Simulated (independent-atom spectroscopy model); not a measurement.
**Electron backscattering and penetration of EuSi₂Ir₂**

Material: EuSi₂Ir₂, density 11.731 g/cm³ (from a cell in the Crystallography Open Database). Simulated by single-scattering Monte Carlo in a thick homogeneous target (6000 tracks per energy, so values carry statistical noise): Dirac partial-wave elastic cross sections of free atoms and continuous slowing down by the Joy-Luo formula, without straggling or secondary electrons. Tracks are followed down to 3 % of the beam energy or 100 eV, whichever is larger.

Beam tilt 30° from the normal.

```
beam (keV)  backscatter coefficient  mean exit energy / beam energy  depth holding 99 % of tracks (nm)  median deposition depth (nm)  radius holding 90 % of exits (nm)
         3                     0.46                            0.73                                 51                            13                                 25
         5                     0.46                            0.75                                100                            27                                 53
        25                     0.48                            0.78                               1200                           330                                610
```

Run: 0.90 s of CPU time on 1 thread of Intel(R) Xeon(R) Processor @ 2.60GHz (shared host), peak memory 0.87 GiB.
